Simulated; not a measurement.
**Ca₃Pb: what symmetry allows forces and stress to be**

```yaml
crystal:
  lattice:
    - [5.01501, 0.00000, 0.00000]
    - [0.00000, 5.01501, 0.00000]
    - [0.00000, 0.00000, 5.46950]
  atoms:
    - { symbol: Ca, position: [0.00000, 0.50000, 0.54201] }
    - { symbol: Ca, position: [0.50000, 0.50000, 0.00000] }
    - { symbol: Ca, position: [0.50000, 0.00000, 0.45799] }
    - { symbol: Pb, position: [0.00000, 0.00000, 0.00000] }
```

The calculation used DFT PBE, scalar-relativistic, plane waves, PAW.

Settings: cutoff 420 eV, Γ-centred mesh 8×8×8 on the computed 4-atom cell, Gaussian smearing of 0.10 eV; no spin polarisation.

This distorted cell has space group P-4m2, with 8 operations.

Q: Without a calculation: in which directions can each atom feel a force?

A: A force must be left unchanged by every operation that keeps its atom in place, so it lies in the space that those operations leave fixed. Atoms that the group maps onto each other feel forces of one size.
```tsv
atom	site symmetry	operations at the site	equivalent to atom	allowed force (Cartesian)
Ca1	2mm.	4	1	along (0.00, 0.00, 1.00)
Ca2	-4m2	8	2	none
Ca3	2mm.	4	1	along (0.00, 0.00, 1.00)
Pb4	-4m2	8	4	none
```

That leaves 1 independent force component of 12. A relaxation in this cell that keeps the symmetry moves the atoms in these directions alone.

Q: And the stress tensor?

A: It must be invariant under the point group, which leaves 2 independent components: yz, xz, xy vanish; xx = yy.

Q: Do the computed values obey this?

A: Yes. Forces (eV/Å):
```
Ca1  0.000  0.000 -0.283
Ca2  0.000  0.000  0.000
Ca3  0.000  0.000  0.283
Pb4  0.000  0.000  0.000
```

Stress (GPa, compression positive, xx yy zz yz xz xy): -0.04 -0.04 -2.62 0.00 0.00 0.00. The program imposes the same operations on density, forces and stress, so this confirms the analysis and is no independent test of the calculation.

Spin–orbit coupling is left out, which can shift energies with elements as heavy as these.

Time and hardware: the PBE single point behind this (4 atoms in its input) took 25 s of wall time on one thread (processor not recorded). The program was a development build.
